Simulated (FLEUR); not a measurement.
# AlP (F-43m) in FLEUR: further runs, part 2 of 2

FLEUR MaX-R8.1 (later development tree). The steps go on from the part before.

### 5 Equation of state, PBEsol, 20.25 Å³/atom

Changes to inp.xml since step 4:

```diff
@@ -24,3 +24,3 @@
       <xi:include xmlns:xi="http://www.w3.org/2001/XInclude" href="sym.xml"> </xi:include>
-      <bulkLattice scale="0.9864848297">
+      <bulkLattice scale="1.0000000000">
          <bravaisMatrix>
```

Command:

```sh
inpgen -f crystal.txt -profile fastHighL
# inp.xml edited to the form shown
fleur_MPI
```

Results (log left out):

| Quantity | Value |
| --- | --- |
| Free energy | -15889.0855 eV |
| Band gap on the k mesh | 1.43 eV, indirect (least direct gap 3.24 eV) |
| Valence electrons inside the program's atomic spheres | P 8.84; Al 8.91 (radii P 2.0, Al 2.0 bohr) |

### 6 Equation of state, PBEsol, 21.06 Å³/atom (volume scaled by 1.04)

Changes to inp.xml since step 5:

```diff
@@ -24,3 +24,3 @@
       <xi:include xmlns:xi="http://www.w3.org/2001/XInclude" href="sym.xml"> </xi:include>
-      <bulkLattice scale="1.0000000000">
+      <bulkLattice scale="1.0131594038">
          <bravaisMatrix>
```

Potentials or basis: all-electron, FLAPW.

Command:

```sh
inpgen -f crystal.txt -profile fastHighL
# inp.xml edited to the form shown
fleur_MPI
```

It converged, with:

```yaml
Free_energy: -15889.0775 eV
Band_gap_on_the_k_mesh: 1.51 eV, indirect (least direct gap 2.91 eV)
Valence_electrons_inside_the_program's_atomic_spheres: P 8.81; Al 8.88 (radii P 2.0, Al 2.0 bohr)
```

### 7 Equation of state, PBEsol, 21.46 Å³/atom (volume scaled by 1.06)

Changes to inp.xml since step 6:

```diff
@@ -24,3 +24,3 @@
       <xi:include xmlns:xi="http://www.w3.org/2001/XInclude" href="sym.xml"> </xi:include>
-      <bulkLattice scale="1.0131594038">
+      <bulkLattice scale="1.0196128224">
          <bravaisMatrix>
```

Command:

```sh
inpgen -f crystal.txt -profile fastHighL
# inp.xml edited to the form shown
fleur_MPI
```

The run converged. Its results:

| Quantity | Value |
| --- | --- |
| Free energy | -15889.0619 eV |
| Band gap on the k mesh | 1.54 eV, indirect (least direct gap 2.75 eV) |
| Valence electrons inside the program's atomic spheres | P 8.80; Al 8.87 (radii P 2.0, Al 2.0 bohr) |

### 8 Equation of state, PBEsol

This step only gathers the single runs of the series.

Results:

```yaml
Equilibrium_volume: 20.45 Å³/atom
Bulk_modulus: 87 GPa
Pressure_derivative_of_the_bulk_modulus: "4.1 (rough: it moves with the points fitted)"
```

Energy against volume, from the lowest point:
```
volume (Å³/atom)  energy (meV/atom)
          19.031              29.64
          19.436              14.34
          20.246               0.00
          21.056               3.98
          21.461              11.77
```

### 9 Comparison with measurements

Step 2. Against the measured gap of AlP, 2.505 eV (indirect; 4.2 K; a printed reference work, data compilation), the calculated 1.43 eV is off by -1.07 eV. The value is that of PBEsol, without temperature or zero-point motion. Semilocal functionals fall short of measured gaps as a rule.
